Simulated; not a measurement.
A run of the program is set up as follows.

The input run.py:

```python
import json

import ase.io
import numpy as np

import dft as az

atoms = ase.io.read("AlP.cif")
atoms.info.pop("occupancy", None)
atoms.set_initial_magnetic_moments([0.5, 0.0])

calculation = (
    az.Crystal.from_ase(atoms)
    .calculation()
    .kpoints(7, 7, 7)
    .functional("revpbe", dispersion="d3bj")
    .pseudopotentials(kind="paw", source="jth")
    .spin("collinear")
    .occupations(method="cold", width=0.025)
    .density()
    .potential()
    .output_files(volumetric_format="npy")
    .electron_localization_function()
    .forces()
    .stress()
    .band_table(publish=True)
)
outcome = calculation.run(threads=2, events_out="events.jsonl")

report = outcome.report
for line in open("events.jsonl"):
    event = json.loads(line)
    if event["event"] == "scf_iter":
        d = event["data"]
        print(f"SCF {d['iter']:3d}  HF = {d['harris_foulkes_ev']:.6f} eV  dr2 = {d['dr2_ev']:.2e} eV")
    elif event["event"] in ("relax_step", "md_step"):
        d = event["data"]
        print(f"{event['event']} {d['step']:3d}  E = {d['lagrangian_ev']:.6f} eV")
np.set_printoptions(precision=5, suppress=True, linewidth=110)
print("converged:", report["converged"], "after", report["n_iterations"], "iterations")
print(f"free energy {report['free_energy_ev']:.6f} eV, Fermi level {report['fermi_energy_ev']:.4f} eV")
for key in ("band_edges_ev", "magnetization_mub", "site_moments_mub", "site_moments_nc_mub", "forces_ev_ang",
                "stress_gpa"):
    if report.get(key) is not None:
        print(key, np.array(report[key]), sep="\n")
```

AlP.cif

```cif
data_AlP
_cell_length_a 3.85443906
_cell_length_b 3.85443906
_cell_length_c 3.85443906
_cell_angle_alpha 60.00000000
_cell_angle_beta 60.00000000
_cell_angle_gamma 60.00000000
_space_group_name_H-M_alt 'P1'
_space_group_name_Hall 'P 1'
_space_group_IT_number 1
loop_
_space_group_symop_operation_xyz
'x,y,z'
loop_
_atom_site_label
_atom_site_type_symbol
_atom_site_symmetry_multiplicity
_atom_site_Wyckoff_symbol
_atom_site_fract_x
_atom_site_fract_y
_atom_site_fract_z
_atom_site_occupancy
P1 P 1 a 0.7659290000 0.7486410000 0.7370770000 1
Al1 Al 1 a 0.0001760000 -0.0221100000 0.0077350000 1
```

Potentials or basis: JTH PAW.

The run is started by

```console
$ python run.py
```

(1) What does it give for the band gap on the k mesh?

(2) What does it give for the pressure?

(3) Predict the absolute moment.

(4) Estimate the net moment.

Results:

(1) 1.45 eV, indirect (least direct gap 3.18 eV).

(2) -1.0 GPa.

(3) 0.00 μB per cell.

(4) 0.00 μB per cell.

Caveat: the potentials were made for another functional, which shifts forces and pressure; odd divisions of the mesh miss points on the zone boundary, where band edges often lie, so the gap on the mesh can be too wide; the starting moments weren't kept.

The run behind this (2 atoms in its input) took 25 s of wall time on 2 threads of Intel Xeon Platinum 8488C (Sapphire Rapids). The host was shared, so the time is rough. The program was a development build.
